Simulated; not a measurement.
The cell is GeS (Cmcm) from a database of computed structures; cell and atoms were relaxed with r2SCAN+rVV10. The symmetry is Cmcm (No. 63, orthorhombic); a = 3.853 Å, b = 10.854 Å, c = 3.843 Å in the conventional setting, 20.09 Å³ an atom. Around Ge lie 5 S at 2.36–2.72 Å; around S lie 5 Ge at 2.36–2.72 Å.

```yaml
crystal:
  lattice:
    - [1.92651, -5.42684, 0.00000]
    - [1.92651, 5.42684, 0.00000]
    - [0.00000, 0.00000, 3.84258]
  atoms:
    - { symbol: Ge, position: [0.86453, 0.13547, 0.25000] }
    - { symbol: Ge, position: [0.13547, 0.86453, 0.75000] }
    - { symbol: S, position: [0.64752, 0.35248, 0.25000] }
    - { symbol: S, position: [0.35248, 0.64752, 0.75000] }
```

4 runs of the program on this cell differ in the functional (and in the settings that go with it). Levels are in eV from each run's valence top; v1 is the last filled band, c1 the first empty one.

Run A, mean stress +0.8 GPa (compression positive):

| point | v4 | v3 | v2 | v1 | c1 | c2 |
| --- | --- | --- | --- | --- | --- | --- |
| Γ | -4.18 | -2.76 | -2.19 | -0.77 | 3.86 | 4.55 |
| Y | -2.96 | -2.73 | -2.24 | -0.82 | 0.54 | 3.95 |
| C₀ | -2.65 | -2.34 | -1.25 | -0.25 | 1.14 | 1.28 |
| Z | -2.43 | -2.43 | -0.62 | -0.62 | 1.37 | 1.37 |

Run B, mean stress -2.9 GPa (compression positive):

| point | v4 | v3 | v2 | v1 | c1 | c2 |
| --- | --- | --- | --- | --- | --- | --- |
| Γ | -3.86 | -2.50 | -1.93 | -0.64 | 3.45 | 4.24 |
| Y | -2.78 | -2.47 | -1.97 | -0.72 | 0.32 | 3.53 |
| C₀ | -2.39 | -2.08 | -1.24 | -0.30 | 1.03 | 1.05 |
| Z | -2.16 | -2.16 | -0.63 | -0.63 | 1.14 | 1.14 |

Run C, mean stress +0.4 GPa (compression positive):

| point | v4 | v3 | v2 | v1 | c1 | c2 |
| --- | --- | --- | --- | --- | --- | --- |
| Γ | -4.46 | -2.94 | -2.33 | -0.88 | 4.02 | 5.12 |
| Y | -3.10 | -2.90 | -2.39 | -0.92 | 0.83 | 4.10 |
| C₀ | -2.84 | -2.53 | -1.34 | -0.27 | 1.56 | 1.58 |
| Z | -2.62 | -2.62 | -0.67 | -0.67 | 1.64 | 1.64 |

Run D, mean stress +1.8 GPa (compression positive):

| point | v4 | v3 | v2 | v1 | c1 | c2 |
| --- | --- | --- | --- | --- | --- | --- |
| Γ | -4.05 | -2.66 | -2.09 | -0.75 | 3.71 | 4.57 |
| Y | -2.87 | -2.62 | -2.13 | -0.81 | 0.56 | 3.78 |
| C₀ | -2.55 | -2.24 | -1.28 | -0.29 | 1.26 | 1.28 |
| Z | -2.33 | -2.33 | -0.65 | -0.65 | 1.36 | 1.36 |

Q: Match the runs to LDA, r2SCAN, HSE06, DDH-PBE0.

A: A is r2SCAN, B is LDA, C is HSE06, D is DDH-PBE0. In order of the gap: LDA 0.32, r2SCAN 0.54, DDH-PBE0 0.56, HSE06 0.83 eV.

Spin-unpolarised throughout; all numbers are computed.

Spin-orbit coupling is left out.

The stress of a hybrid is loosely converged in these runs.

The meshes of the hybrids are coarse, so their gaps aren't converged to the digits shown.

Time and hardware: 8 timed runs behind this (inputs of 4 atoms) took 6.1 s to 6.6 min of wall time each (median 38 s), on 2 threads of Arm Neoverse V1. Among them: LDA single point, 6.1 s; PBE band structure, 8.1 s; r2SCAN single point, 14 s; r2SCAN+rVV10 relaxation, 59 s; HSE06 single point, 3.6 min. Launch command: `dft run input.yaml --threads 2 --pin off --max-ram 2211MiB --backend cpu --events-out ev --progress --plain --runs-dir out`. Each time covers all that its run computed. The hosts were shared, so the times are rough. The program was a development build.
